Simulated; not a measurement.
**ScTe: which structure is lowest**

Aim: relax 2 candidate structures of ScTe by the same steps and rank them by energy.

The COD entry's cell or inner coordinates are ideal or old and differ from later refinements, so a difference from it is no clean test against experiment.

Program: an electronic-structure code. Level of theory: DFT PBE, scalar-relativistic, plane waves, PAW. These are calculated values, not measurements.

## 1. The system as given

Symmetry: P6_3/mmc, No. 194, hexagonal system. Conventional cell: a = 4.122 Å, b = 4.122 Å, c = 6.735 Å, α = 90.00°, β = 90.00°, γ = 120.00°. Sc (site symmetry -3m) has 6 Te at 2.92 Å as nearest neighbours. Around Te (site symmetry -6m2) lie 6 Sc at 2.92 Å.

Coordinates:

```
Sc Te
1.0
     4.12200    0.00000    0.00000
    -2.06100    3.56976    0.00000
     0.00000    0.00000    6.73500
Sc Te
2 2
Direct
  0.00000 0.00000 0.00000
  0.00000 0.00000 0.50000
  0.33333 0.66667 0.25000
  0.66667 0.33333 0.75000
```

This is candidate A: structure reported for this formula (P6_3/mmc, No. 194).

## 2. Quick check of gap, pressure and forces (candidate A)

File input.yaml:

```yaml
crystal:
  lattice:
    - [4.1220014227, 0.0, 0.0]
    - [-2.0610007114, 3.5697579465, 0.0]
    - [0.0, 0.0, 6.735]
  atoms:
    - { symbol: Sc, position: [0.0, 0.0, 0.0] }
    - { symbol: Sc, position: [0.0, 0.0, 0.5] }
    - { symbol: Te, position: [0.3333333333, 0.6666666667, 0.25] }
    - { symbol: Te, position: [0.6666666667, 0.3333333333, 0.75] }
basis:
  ecutwfc: 420
kpoints:
  mp_grid: { grid: [6, 6, 4] }
hamiltonian:
  xc: pbe
scf:
  occupations: { method: gaussian, width: 0.1 }
  lower_state_search: "off"
output:
  forces: true
  stress: true
  eigenvalues: true
```

Launch:

```
dft run input.yaml --threads 1 --pin off --max-ram 2560MiB --backend cpu --events-out ev --progress --plain --runs-dir out
```

Standard output, cut to the lines that bear on the results:

```text
[...]
SCF converged after 7 iterations
Free energy (F): -18236.214438 eV
[...]
E sigma→0 (E₀):  -18236.207338 eV
Entropy (-TS):   -0.014201 eV (-3.550 meV/atom)
Fermi energy:    12.148848 eV
[...]
--- Forces (eV/Å), atoms counted from 1 ---
  atom   1  Sc    -0.00000000     0.00000000    -0.00000000
  atom   2  Sc     0.00000000    -0.00000000    -0.00000000
  atom   3  Te    -0.00000000    -0.00000000     0.00000000
  atom   4  Te     0.00000000     0.00000000     0.00000000
[...]
--- Stress (GPa, compression-positive) ---
        2.399476       0.000000       0.000000
        0.000000       2.399476       0.000000
        0.000000       0.000000       3.923211
  P = ⅓ Tr σ = 2.9074 GPa (29.074 kbar)
--- Band table (eV; the first three rows and the last of 21) ---
[...]
```

It took 3.8 s on 1 thread of Arm Neoverse V2, shared host; peak memory 0.38 GiB.

The probe gives pressure 2.9 GPa, largest force 0.00 eV/Å, gap on this mesh none (metal). The gap decides the next run's mesh: 12×12×8 points.

## 3. The relaxation (candidate A)

input.yaml: that of step 2 with these lines changed.

```diff
@@ -13,3 +13,3 @@
 kpoints:
-  mp_grid: { grid: [6, 6, 4] }
+  mp_grid: { grid: [12, 12, 8] }
 hamiltonian:
@@ -18,3 +18,2 @@
   occupations: { method: gaussian, width: 0.1 }
-  lower_state_search: "off"
 output:
@@ -23 +22,6 @@
   eigenvalues: true
+relax:
+  adjacent_minimum: "off"
+  f_tol: 0.01
+  max_steps: 80
+  cell: { stress_tol: 0.05 }
```

Launch:

```
dft run input.yaml --threads 1 --pin off --max-ram 2560MiB --backend cpu --events-out ev --progress --plain --runs-dir out
```

Standard output:

```text
Warning: RAYON_NUM_THREADS=1 ignored (pool sized by the plan → 1); use --threads N
Engine: dft, aarch64-unknown-linux-gnu
Pseudopotentials: kind: paw
Pseudopotential: Sc, paw, valence charge 11, recommended cutoff 420 eV (normal), Sc.paw
Pseudopotential: Te, paw, valence charge 16, recommended cutoff 420 eV (normal), Te.paw
Functional definition: PBE
  parameter kappa = 0.804
  parameter beta = 0.06672455060314922
  exchange = pbe_x(kappa = kappa, mu = beta*pi^2/3)
  correlation = pbe_c(beta = beta)
Crystal: 4 atoms, lattice volume = 99.102 Å³
Basis set: ecut = 420 eV, 1943 PW (Γ), exchange–correlation on 60×60×96 points (8 copies of the dense FFT grid, shifted against one another)
Bands: 33, of which v1, the nominal top of the filled ones, is band 27 counted from 1 (26 counted from 0)
Symmetry: 24 space group operations
Space group: P63/mmc (ITA 194), of the structure as read, at distance tolerance 4.6e-5 Å
k-points: 95 of 1152
Non-local potential: Sc, projectors of the file, l = 0: 3, l = 1: 2, l = 2: 3, l = 3: 1
Non-local potential: Te, projectors of the file, l = 0: 2, l = 1: 2, l = 2: 2, l = 3: 2
PAW form: soft (Blöchl's): semilocal exchange-correlation on the pseudo side does not see the compensation charge
PAW one-centre angular grid: Sc, 590 points (default); XC on 64 Gauss nodes
PAW one-centre angular grid: Te, 590 points (default); XC on 64 Gauss nodes
Initial density: superposition of atomic densities (neutral atoms: chi_scale 0, normalization atom), corrected by the library's trained network
Initial wavefunctions: pseudopotential atomic-orbital guess
Functional: x = pbe(κ = 0.804, μ = 0.2195149727645171), c = pbe(β = 0.06672455060314922)
SCF iter   1: F=—  HF=-18236.195544 eV  |F-HF|=—  |Δ(HF+E_count)|=         —  Δρ=1.97e-3  dr2=3.53e-3  ethr=1.77e-3  ⟨swp⟩=5.9  Hψ=13112  notcnv=0
preconditioner: auto → Kerker (q_TF=auto, 2.466 Å⁻¹)  [metal: Δε(μ)=0.010 eV  Ē_g=6.687 eV  σ=0.100 eV  W_gap=0.06  n_scr=22 (ndim 8)  ℏωp=15.8 eV  f_vac=0.000  D(μ)=3.51/eV (n_scr^D=22)]
SCF iter   2: F=—  HF=-18236.194134 eV  |F-HF|=—  |Δ(HF+E_count)|=   1.41e-3  Δρ=1.10e-3  dr2=1.29e-3  ethr=6.53e-6  ⟨swp⟩=2.1  Hψ=6101  notcnv=0
SCF iter   3: F=—  HF=-18236.194159 eV  |F-HF|=—  |Δ(HF+E_count)|=   2.51e-5  Δρ=2.74e-4  dr2=5.60e-5  ethr=2.39e-6  ⟨swp⟩=2.0  Hψ=5445  notcnv=0
SCF iter   4: F=—  HF=-18236.194116 eV  |F-HF|=—  |Δ(HF+E_count)|=   4.29e-5  Δρ=1.34e-4  dr2=1.93e-5  ethr=1.04e-7  ⟨swp⟩=2.0  Hψ=4874  notcnv=0
SCF iter   5: F=—  HF=-18236.194072 eV  |F-HF|=—  |Δ(HF+E_count)|=   4.42e-5  Δρ=4.07e-5  dr2=2.13e-6  ethr=3.58e-8  ⟨swp⟩=2.0  Hψ=5410  notcnv=0
SCF iter   6: F=—  HF=-18236.194071 eV  |F-HF|=—  |Δ(HF+E_count)|=   3.15e-7  Δρ=1.06e-5  dr2=1.60e-7  ethr=3.94e-9  ⟨swp⟩=2.0  Hψ=5450  notcnv=0
SCF iter   7: F=-18236.194071 eV  HF=-18236.194071 eV  |F-HF|=9.51e-9  |Δ(HF+E_count)|=   4.75e-8  Δρ=3.84e-6  dr2=1.69e-8  ethr=1.85e-10  ⟨swp⟩=8.0  Hψ=12574  notcnv=0
SCF 1 converged in 7 iterations: F = -18236.194071 eV  dr2 = 1.69e-8
relax step   1: F+E_penalty+E_count = -18236.19407133 eV  Δ(F+E_penalty+E_count) = +0.000e0 eV  max|allowed force component| = 2.024e-17 eV/Å  Δτ_max = 0.0000 Å  P = +2.957 GPa  Ω = 99.102 Å³  (7 SCF iters, dr2 threshold 1.00e-7 eV, accepted)
Crystal: 4 atoms, lattice volume = 107.474 Å³
Basis set: ecut = 420 eV, 2057 PW (Γ), exchange–correlation on 60×60×96 points (8 copies of the dense FFT grid, shifted against one another)
Initial density: handed on by an earlier stage of this run
Initial wavefunctions: those handed on with the density
iter 1 solved again at ethr=1.63e-4 eV; its pass at ethr=3.10e-3 eV (dr2=8.82e-2 eV) is discarded
SCF iter   1: F=—  HF=-18236.227495 eV  |F-HF|=—  |Δ(HF+E_count)|=         —  Δρ=5.80e-3  dr2=9.01e-2  ethr=1.63e-4  ⟨swp⟩=1.0  Hψ=16774  notcnv=0
preconditioner: auto → Kerker (q_TF=auto, 2.433 Å⁻¹)  [metal: Δε(μ)=0.003 eV  Ē_g=6.535 eV  σ=0.100 eV  W_gap=0.02  n_scr=22 (ndim 8)  ℏωp=15.2 eV  f_vac=0.000  D(μ)=3.27/eV (n_scr^D=22)]
SCF iter   2: F=—  HF=-18236.210251 eV  |F-HF|=—  |Δ(HF+E_count)|=   1.72e-2  Δρ=3.12e-3  dr2=2.84e-2  ethr=1.63e-4  ⟨swp⟩=2.0  Hψ=4078  notcnv=0
SCF iter   3: F=—  HF=-18236.202448 eV  |F-HF|=—  |Δ(HF+E_count)|=   7.80e-3  Δρ=8.30e-4  dr2=1.69e-3  ethr=5.25e-5  ⟨swp⟩=2.0  Hψ=3835  notcnv=0
SCF iter   4: F=—  HF=-18236.202227 eV  |F-HF|=—  |Δ(HF+E_count)|=   2.21e-4  Δρ=2.95e-4  dr2=1.86e-4  ethr=3.13e-6  ⟨swp⟩=2.0  Hψ=3994  notcnv=0
SCF iter   5: F=—  HF=-18236.202197 eV  |F-HF|=—  |Δ(HF+E_count)|=   3.00e-5  Δρ=9.17e-5  dr2=1.70e-5  ethr=3.45e-7  ⟨swp⟩=3.0  Hψ=5733  notcnv=0
SCF iter   6: F=—  HF=-18236.202203 eV  |F-HF|=—  |Δ(HF+E_count)|=   5.87e-6  Δρ=3.36e-5  dr2=1.72e-6  ethr=3.15e-8  ⟨swp⟩=2.0  Hψ=5514  notcnv=0
SCF iter   7: F=-18236.202204 eV  HF=-18236.202204 eV  |F-HF|=1.48e-8  |Δ(HF+E_count)|=   1.03e-6  Δρ=9.95e-6  dr2=1.56e-7  ethr=7.41e-10  ⟨swp⟩=7.2  Hψ=13870  notcnv=0
SCF 2 converged in 7 iterations: F = -18236.202204 eV  dr2 = 1.56e-7
relax step   2: F+E_penalty+E_count = -18236.20220373 eV  Δ(F+E_penalty+E_count) = -8.132e-3 eV  max|allowed force component| = 2.486e-17 eV/Å  Δτ_max = 0.0000 Å  P = -2.493 GPa  Ω = 107.474 Å³  energy of the carried Pulay correction = -1.311e-3 eV  (7 SCF iters, dr2 threshold 4.00e-7 eV, accepted)
Crystal: 4 atoms, lattice volume = 103.410 Å³
Basis set: ecut = 420 eV, 1991 PW (Γ), exchange–correlation on 60×60×96 points (8 copies of the dense FFT grid, shifted against one another)
iter 1 solved again at ethr=2.60e-5 eV; its pass at ethr=3.10e-3 eV (dr2=1.40e-2 eV) is discarded
SCF iter   1: F=—  HF=-18236.242705 eV  |F-HF|=—  |Δ(HF+E_count)|=         —  Δρ=2.37e-3  dr2=1.43e-2  ethr=2.60e-5  ⟨swp⟩=1.0  Hψ=15914  notcnv=0
preconditioner: auto → Kerker (q_TF=auto, 2.448 Å⁻¹)  [metal: Δε(μ)=0.022 eV  Ē_g=6.479 eV  σ=0.100 eV  W_gap=0.12  n_scr=22 (ndim 8)  ℏωp=15.5 eV  f_vac=0.000  D(μ)=3.19/eV (n_scr^D=22)]
SCF iter   2: F=—  HF=-18236.239956 eV  |F-HF|=—  |Δ(HF+E_count)|=   2.75e-3  Δρ=1.22e-3  dr2=4.13e-3  ethr=2.60e-5  ⟨swp⟩=2.0  Hψ=3530  notcnv=0
SCF iter   3: F=—  HF=-18236.238841 eV  |F-HF|=—  |Δ(HF+E_count)|=   1.12e-3  Δρ=3.12e-4  dr2=2.25e-4  ethr=7.65e-6  ⟨swp⟩=2.0  Hψ=3851  notcnv=0
SCF iter   4: F=—  HF=-18236.238748 eV  |F-HF|=—  |Δ(HF+E_count)|=   9.27e-5  Δρ=1.09e-4  dr2=2.30e-5  ethr=4.17e-7  ⟨swp⟩=2.0  Hψ=3995  notcnv=0
SCF iter   5: F=—  HF=-18236.238752 eV  |F-HF|=—  |Δ(HF+E_count)|=   3.67e-6  Δρ=2.93e-5  dr2=1.74e-6  ethr=4.26e-8  ⟨swp⟩=2.0  Hψ=3958  notcnv=0
SCF iter   6: F=-18236.238752 eV  HF=-18236.238752 eV  |F-HF|=2.10e-8  |Δ(HF+E_count)|=   4.94e-7  Δρ=1.18e-5  dr2=1.56e-7  ethr=7.41e-10  ⟨swp⟩=7.1  Hψ=13965  notcnv=0
SCF 3 converged in 6 iterations: F = -18236.238752 eV  dr2 = 1.56e-7
relax step   3: F+E_penalty+E_count = -18236.23875216 eV  Δ(F+E_penalty+E_count) = -3.655e-2 eV  max|allowed force component| = 6.939e-18 eV/Å  Δτ_max = 0.0000 Å  P = -0.261 GPa  Ω = 103.410 Å³  energy of the carried Pulay correction = -6.887e-4 eV  (6 SCF iters, dr2 threshold 4.00e-7 eV, accepted)
Crystal: 4 atoms, lattice volume = 102.869 Å³
iter 1 solved again at ethr=5.63e-7 eV; its pass at ethr=3.10e-3 eV (dr2=3.04e-4 eV) is discarded
SCF iter   1: F=—  HF=-18236.239839 eV  |F-HF|=—  |Δ(HF+E_count)|=         —  Δρ=4.03e-4  dr2=2.92e-4  ethr=5.63e-7  ⟨swp⟩=2.8  Hψ=16375  notcnv=0
preconditioner: auto → Kerker (q_TF=auto, 2.450 Å⁻¹)  [metal: Δε(μ)=0.016 eV  Ē_g=6.547 eV  σ=0.100 eV  W_gap=0.09  n_scr=22 (ndim 8)  ℏωp=15.5 eV  f_vac=0.000  D(μ)=3.01/eV (n_scr^D=22)]
SCF iter   2: F=—  HF=-18236.239786 eV  |F-HF|=—  |Δ(HF+E_count)|=   5.29e-5  Δρ=2.23e-4  dr2=9.39e-5  ethr=5.41e-7  ⟨swp⟩=2.0  Hψ=3495  notcnv=0
SCF iter   3: F=—  HF=-18236.239693 eV  |F-HF|=—  |Δ(HF+E_count)|=   9.30e-5  Δρ=5.10e-5  dr2=5.93e-6  ethr=1.74e-7  ⟨swp⟩=2.0  Hψ=3873  notcnv=0
SCF iter   4: F=—  HF=-18236.239691 eV  |F-HF|=—  |Δ(HF+E_count)|=   1.33e-6  Δρ=1.79e-5  dr2=5.53e-7  ethr=1.10e-8  ⟨swp⟩=2.0  Hψ=4005  notcnv=0
iter 5 did not close the SCF: its close was put off for the readings that it lacked (scf_convergence_deferred on its scf_iter line)
SCF iter   5: F=-18236.239691 eV  HF=-18236.239691 eV  |F-HF|=4.21e-9  |Δ(HF+E_count)|=   1.04e-8  Δρ=5.66e-6  dr2=5.21e-8  ethr=1.02e-9  ⟨swp⟩=2.4  Hψ=5413  notcnv=0
SCF iter   6: F=-18236.239691 eV  HF=-18236.239691 eV  |F-HF|=7.13e-10  |Δ(HF+E_count)|=   1.02e-8  Δρ=2.00e-6  dr2=5.51e-9  ethr=9.64e-11  ⟨swp⟩=2.6  Hψ=10813  notcnv=0
SCF 4 converged in 6 iterations: F = -18236.239691 eV  dr2 = 5.51e-9
relax step   4: F+E_penalty+E_count = -18236.23969141 eV  Δ(F+E_penalty+E_count) = -9.392e-4 eV  max|allowed force component| = 1.735e-17 eV/Å  Δτ_max = 0.0000 Å  P = +0.024 GPa  Ω = 102.869 Å³  energy of the carried Pulay correction = -5.997e-4 eV  (6 SCF iters, dr2 threshold 2.90e-7 eV, accepted)
Crystal: 4 atoms, lattice volume = 102.858 Å³
Basis set: ecut = 420 eV, 2003 PW (Γ), exchange–correlation on 60×60×96 points (8 copies of the dense FFT grid, shifted against one another)
iter 1 solved again at ethr=9.46e-8 eV; its pass at ethr=3.10e-3 eV (dr2=5.11e-5 eV) is discarded
SCF iter   1: F=—  HF=-18236.239851 eV  |F-HF|=—  |Δ(HF+E_count)|=         —  Δρ=1.70e-4  dr2=4.78e-5  ethr=9.46e-8  ⟨swp⟩=3.0  Hψ=16568  notcnv=0
preconditioner: auto → Kerker (q_TF=auto, 2.450 Å⁻¹)  [metal: Δε(μ)=0.010 eV  Ē_g=6.554 eV  σ=0.100 eV  W_gap=0.06  n_scr=22 (ndim 8)  ℏωp=15.5 eV  f_vac=0.000  D(μ)=2.97/eV (n_scr^D=22)]
SCF iter   2: F=—  HF=-18236.239783 eV  |F-HF|=—  |Δ(HF+E_count)|=   6.78e-5  Δρ=1.05e-4  dr2=2.11e-5  ethr=8.86e-8  ⟨swp⟩=1.2  Hψ=3154  notcnv=0
SCF iter   3: F=—  HF=-18236.239775 eV  |F-HF|=—  |Δ(HF+E_count)|=   8.12e-6  Δρ=1.80e-5  dr2=5.04e-7  ethr=3.90e-8  ⟨swp⟩=2.0  Hψ=3998  notcnv=0
SCF iter   4: F=—  HF=-18236.239775 eV  |F-HF|=—  |Δ(HF+E_count)|=   9.96e-8  Δρ=5.92e-6  dr2=3.48e-8  ethr=9.34e-10  ⟨swp⟩=2.0  Hψ=3999  notcnv=0
iter 5 did not close the SCF: its close was put off for the readings that it lacked (scf_convergence_deferred on its scf_iter line)
SCF iter   5: F=-18236.239775 eV  HF=-18236.239775 eV  |F-HF|=5.42e-10  |Δ(HF+E_count)|=   7.44e-9  Δρ=1.78e-6  dr2=3.39e-9  ethr=6.45e-11  ⟨swp⟩=2.0  Hψ=5526  notcnv=0
SCF iter   6: F=-18236.239775 eV  HF=-18236.239775 eV  |F-HF|=2.22e-10  |Δ(HF+E_count)|=  4.18e-10  Δρ=5.22e-7  dr2=2.95e-10  ethr=6.29e-12  ⟨swp⟩=2.2  Hψ=10447  notcnv=0
SCF 5 converged in 6 iterations: F = -18236.239775 eV  dr2 = 2.95e-10
relax step   5: F+E_penalty+E_count = -18236.23977499 eV  Δ(F+E_penalty+E_count) = -8.358e-5 eV  max|allowed force component| = 1.272e-17 eV/Å  Δτ_max = 0.0000 Å  P = +0.005 GPa  Ω = 102.858 Å³  energy of the carried Pulay correction = -5.964e-4 eV  (6 SCF iters, dr2 threshold 2.47e-8 eV, accepted)
Initial wavefunctions: pseudopotential atomic-orbital guess (no wavefunctions were taken with the density)
iter 1 solved again at ethr=1.10e-7 eV; its pass at ethr=3.10e-3 eV (dr2=5.96e-5 eV) is discarded
SCF iter   1: F=—  HF=-18236.240030 eV  |F-HF|=—  |Δ(HF+E_count)|=         —  Δρ=2.07e-4  dr2=1.20e-6  ethr=1.10e-7  ⟨swp⟩=3.8  Hψ=21274  notcnv=0
preconditioner: auto → Kerker (q_TF=auto, 2.450 Å⁻¹)  [metal: Δε(μ)=0.011 eV  Ē_g=6.554 eV  σ=0.100 eV  W_gap=0.06  n_scr=22 (ndim 8)  ℏωp=15.5 eV  f_vac=0.000  D(μ)=2.97/eV (n_scr^D=22)]
SCF iter   2: F=—  HF=-18236.240240 eV  |F-HF|=—  |Δ(HF+E_count)|=   2.10e-4  Δρ=1.05e-4  dr2=3.10e-7  ethr=2.22e-9  ⟨swp⟩=2.6  Hψ=5601  notcnv=0
SCF iter   3: F=—  HF=-18236.240335 eV  |F-HF|=—  |Δ(HF+E_count)|=   9.48e-5  Δρ=7.63e-6  dr2=3.75e-9  ethr=5.74e-10  ⟨swp⟩=2.9  Hψ=5777  notcnv=0
SCF iter   4: F=—  HF=-18236.240335 eV  |F-HF|=—  |Δ(HF+E_count)|=   4.43e-7  Δρ=7.15e-7  dr2=1.35e-10  ethr=6.94e-12  ⟨swp⟩=2.0  Hψ=3846  notcnv=0
iter 5 did not close the SCF: its close was put off for the readings that it lacked (scf_convergence_deferred on its scf_iter line)
SCF iter   5: F=-18236.240335 eV  HF=-18236.240335 eV  |F-HF|=1.46e-11  |Δ(HF+E_count)|=   2.88e-9  Δρ=1.09e-7  dr2=1.29e-11  ethr=1.00e-12  ⟨swp⟩=1.0  Hψ=3135  notcnv=0
SCF iter   6: F=-18236.240335 eV  HF=-18236.240335 eV  |F-HF|=0.00e0  |Δ(HF+E_count)|=  1.82e-11  Δρ=3.34e-8  dr2=2.00e-12  ethr=1.00e-12  ⟨swp⟩=3.6  Hψ=10858  notcnv=0
SCF 6 converged in 6 iterations: F = -18236.240335 eV  dr2 = 2.00e-12
relax step   6: F+E_penalty+E_count = -18236.24033527 eV  Δ(F+E_penalty+E_count) = -5.603e-4 eV  max|allowed force component| = 6.939e-18 eV/Å  Δτ_max = 0.0000 Å  P = +0.002 GPa  Ω = 102.858 Å³  stress off target by 7.30e-3 GPa  SCF on the basis re-selected at this cell (its energy is not comparable with the rows above)  (6 SCF iters)
basis re-selected at this cell: Δ(F+E_penalty+E_count) = -5.603e-4 eV, ΔP = -0.003 GPa vs the last step (what re-selecting the basis moved, of the pressure what is left beyond the Pulay correction that the steps carried, after the strain that the cell walked since its last selection, with what the two solves' SCF thresholds leave and, on support functions, any second-order correction that the steps lacked; it is no measure of the basis error at this ecutwfc). This SCF's stress stands 7.30e-3 GPa from its target on what of the cell is left free (relax.cell.stress_tol is 5.00e-2 GPa) and its largest allowed force component is 6.94e-18 eV/Å (relax.f_tol is 1.00e-2 eV/Å): within both
SCF converged after 6 iterations
Free energy (F): -18236.240335 eV
Harris-Foulkes:  -18236.240335 eV  (|F-HF|=0.00e0)
Internal energy: -18236.225475 eV  (E = F + TS)
E sigma→0 (E₀):  -18236.232905 eV
Entropy (-TS):   -0.014860 eV (-3.715 meV/atom)
Fermi energy:    11.628514 eV
--- Per-component energies (eV) ---
  E_band       = -773.148545
  E_kinetic    = 888.028453
  E_local      = -3928.846799  (includes V_loc(G=0)·N_el)
  E_nonlocal   = -452.358953
  E_hartree    = 2093.465513
  E_xc         = -460.001884
  E_vxc        = -470.556234  (∫ρ·V_xc dr)
  E_paw        = -11238.295247  (= ΣΔE_a)
  E_vpaw       = -996.345708  (= ΣTr[D̂ρ^β])
  E_aug_tail   = -0.000384  (compensation charges beyond the density's cutoff)
  E_ewald      = -5138.216174
  E_smearing   = -0.014860  (= −TS)
  E_closure    = -0.000000  (closes the sum)
  Σ components = -18236.240335   (vs F -18236.240335, Δ=0.00e0)
--- Forces (eV/Å), atoms counted from 1 ---
  atom   1  Sc    -0.00000000     0.00000000     0.00000000
  atom   2  Sc    -0.00000000    -0.00000000     0.00000000
  atom   3  Te     0.00000000     0.00000000     0.00000000
  atom   4  Te    -0.00000000    -0.00000000     0.00000000
  max |Σ_I F_I| component: 9.25e-18 eV/Å
--- Stress (GPa, compression-positive) ---
       -0.000167       0.000000       0.000000
       -0.000000      -0.000167       0.000000
        0.000000       0.000000       0.007303
  P = ⅓ Tr σ = 0.0023 GPa (0.023 kbar)
--- Band table (eV; the first three rows and the last of 95) ---
  k-point 0: bands = ["-38.7683", "-38.7592", "-26.0058", "-26.0058", "-26.0050", "-26.0050", "-25.9910", "-25.9902", "-25.9855", "-25.9855", "-25.9847", "-25.9847", "-17.4638", "-17.4638", "-17.4506", "-17.4506", "-17.3898", "-17.2628", "-1.5467", "-0.4517", "5.3218", "8.2705", "8.2705", "9.8003", "10.1272", "10.1272", "10.6392", "11.7123", "11.7123", "11.7585", "11.7585", "13.1173", "13.1173"]
  k-point 1: bands = ["-38.7679", "-38.7596", "-26.0058", "-26.0058", "-26.0050", "-26.0050", "-25.9909", "-25.9902", "-25.9854", "-25.9854", "-25.9848", "-25.9848", "-17.4633", "-17.4633", "-17.4511", "-17.4511", "-17.3850", "-17.2677", "-1.5136", "-0.5066", "5.4478", "8.3119", "8.3119", "9.3887", "9.9637", "9.9637", "10.8873", "11.7445", "11.7445", "11.9349", "11.9349", "13.0838", "13.0838"]
  k-point 2: bands = ["-38.7669", "-38.7605", "-26.0057", "-26.0057", "-26.0051", "-26.0051", "-25.9908", "-25.9903", "-25.9853", "-25.9853", "-25.9848", "-25.9848", "-17.4619", "-17.4619", "-17.4525", "-17.4525", "-17.3714", "-17.2816", "-1.4170", "-0.6544", "5.8074", "8.4352", "8.4352", "8.6366", "9.6177", "9.6177", "11.2566", "11.8382", "11.8382", "12.2440", "12.2440", "13.0803", "13.0803"]
  k-point 94: bands = ["-38.7617", "-38.7617", "-26.0066", "-26.0066", "-26.0056", "-26.0056", "-25.9888", "-25.9888", "-25.9832", "-25.9832", "-25.9829", "-25.9829", "-17.4826", "-17.4826", "-17.4822", "-17.4822", "-17.3152", "-17.3152", "-0.2640", "-0.2640", "6.4706", "6.4706", "6.8266", "6.8266", "8.0512", "8.0512", "11.8456", "11.8456", "12.5788", "12.5788", "13.2221", "13.2221", "13.2394"]
--- Relaxed structure (5 steps of the walk, 5 accepted, 1 SCFs on fresh bases) ---
  F+E_penalty+E_count = -18236.24033527 eV   max|allowed force component| = 6.939e-18 eV/Å   (the final SCF, on the basis selected at the relaxed cell)
  cell:  # Å, volume = 102.8585 Å³
    - [4.122865393415197, 2.8873556657948743e-11, 0.0]
    - [-2.0614326967326035, 3.570506167066848, 0.0]
    - [0.0, 0.0, 6.987328557720939]
  atoms:
    - { symbol: Sc, position: [3.948478785368944e-34, 1.8932120764302967e-34, -5.9574670390597474e-36] }
    - { symbol: Sc, position: [2.0998814870732843e-34, -2.734795775032734e-34, 0.49999999999999994] }
    - { symbol: Te, position: [0.33333333333333326, 0.6666666666666667, 0.24999999999999997] }
    - { symbol: Te, position: [0.6666666666666667, 0.3333333333333333, 0.7499999999999999] }
```

Wall time 1.7 min (1 thread of Arm Neoverse V2, shared host); peak memory 0.53 GiB.

Relaxation path:

| step | E - E(step 1) (eV/cell) | largest force component (eV/Å) | pressure (GPa) | volume (Å³) |
| --- | --- | --- | --- | --- |
| 1 | 0.0000 | 0.0000 | 2.96 | 99.10 |
| 2 | -0.0081 | 0.0000 | -2.49 | 107.47 |
| 3 | -0.0447 | 0.0000 | -0.26 | 103.41 |
| 4 | -0.0456 | 0.0000 | 0.02 | 102.87 |
| 5 | -0.0457 | 0.0000 | 0.00 | 102.86 |
| 6 | -0.0463 | 0.0000 | 0.00 | 102.86 |

Step 1 is the start. Step 6 repeats the geometry before it on a plane-wave basis chosen anew for that cell, so its energy need not be comparable with the rows above.

|  | before | after | change |
| --- | --- | --- | --- |
| a (Å) | 4.122 | 4.123 | 0.0 % |
| b (Å) | 4.122 | 4.123 | 0.0 % |
| c (Å) | 6.735 | 6.987 | +3.7 % |
| volume (Å³/atom) | 24.78 | 25.71 | +3.8 % |
| shortest distance (Å) | 2.915 | 2.953 | +1.3 % |
| space group (0.01 Å) | P6_3/mmc | P6_3/mmc | same |

Forces and stress were held to the start's 24 operations: a distortion of lower symmetry was not tested.

(Continued in part 2 of 3.)
